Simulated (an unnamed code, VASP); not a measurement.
This is a calculation of HfB for the unnamed code.

input.yaml

```yaml
crystal:
  lattice:
    - [0.0, 2.31, 2.31]
    - [2.31, 0.0, 2.31]
    - [2.31, 2.31, 0.0]
  atoms:
    - { symbol: Hf, position: [0.5, 0.5, 0.5] }
    - { symbol: B, position: [0.0, 0.0, 0.0] }
hamiltonian:
  xc: blyp
  pseudopotentials: { kind: paw }
  dispersion: d4
kpoints:
  mp_grid: { grid: [10, 10, 10] }
scf:
  occupations: { method: fermi_dirac, width: 0.05 }
output:
  forces: true
  stress: true
  eigenvalues: true
relax:
  f_tol: 0.01
  max_steps: 40
  cell: { stress_tol: 0.05 }
```

Potentials or basis: unnamed-code PAW.

The run is started by

```bash
$ dft run input.yaml --threads 2 --pin off --max-ram 5632MiB --backend cpu --events-out ev --progress --plain --runs-dir out
```

Task: Set up the same calculation for VASP 6.6.1. Potentials there: VASP PAW PBE potentials, release 64 (Hf_pv, B).

Result: As run (the cutoff follows the program's own potentials):

Contents of INCAR:

```
PREC = Accurate
ENCUT = 600
EDIFF = 1E-6
ISMEAR = -1
SIGMA = 0.05
LREAL = F
LASPH = T
NELM = 100
ALGO = Normal
ISIF = 3
LWAVE = F
LCHARG = F
GGA = B5
ALDAX = 1.0
AGGAX = 1.0
AGGAC = 1.0
ALDAC = 0.0
IVDW = 13
VDW_S6 = 1.0
VDW_S8 = 2.34076671
VDW_A1 = 0.44488865
VDW_A2 = 4.0933009
IBRION = 2
NSW = 40
EDIFFG = -0.01
```

KPOINTS

```
regular mesh
0
Gamma
  10 10 10
```

File POSCAR:

```
HfB
1.0
    0.0000000000      2.3100000000      2.3100000000
    2.3100000000      0.0000000000      2.3100000000
    2.3100000000      2.3100000000      0.0000000000
Hf B
1 1
Direct
    0.5000000000      0.5000000000      0.5000000000
    0.0000000000      0.0000000000      0.0000000000
```

Potentials or basis: VASP PAW PBE potentials, release 64 (Hf_pv, B).

Run with:

```bash
$ cat potpaw_PBE.64/Hf_pv/POTCAR potpaw_PBE.64/B/POTCAR > POTCAR
$ mpirun -np 1 vasp_std > vasp.out
```

Both were run:

|  | VASP | unnamed code | unnamed code less VASP |
| --- | --- | --- | --- |
| gap on the k mesh at the Fermi level, each at its own relaxed structure (eV) | none | none | - |
| relaxed volume (Å³/atom) | 14.06 | 14.00 | -0.064 |
| relaxed cell length with the largest relative difference (Å) | 3.413 | 3.408 | -0.0052 |
| energy change over the relaxation (meV/atom) | -140 | -128 | +11.7 |

A gap of «none» marks a metal or a gap that the smearing closes. The two sets of potentials don't hold the same shells in valence.

Caveats: pairwise dispersion overbinds metals, which lowers pressure and volume; the PAW data sets were made with another functional, which shifts forces and pressure a little (VASP); the plane-wave basis is chosen anew once the cell has moved, so the energies of steps on either side of that aren't comparable (unnamed code); the PAW data sets come from PBE, with cores solved anew for the run's functional, which leaves a small shift of forces and pressure (unnamed code). Zero-point motion and thermal expansion aren't in these numbers. The runs have no spin-orbit coupling, so splittings on Hf are missing.

How long it took:

|  | unnamed code | VASP |
| --- | --- | --- |
| wall time | 8.1 s | not given |
| run on | 2 threads | 1 core |
| processor | Arm Neoverse V1 | Intel Xeon Platinum 8559C (Emerald Rapids) |
| launch command | `dft run input.yaml --threads 2 --pin off --max-ram 5632MiB --backend cpu --events-out ev --progress --plain --runs-dir out` | `mpirun -np 1 vasp_std > vasp.out` |

Each run was timed once on a shared host, so it is rough. The unnamed code's time covers its whole relaxation, of 7 steps. The unnamed code was a development build. These times show the scale of the cost.
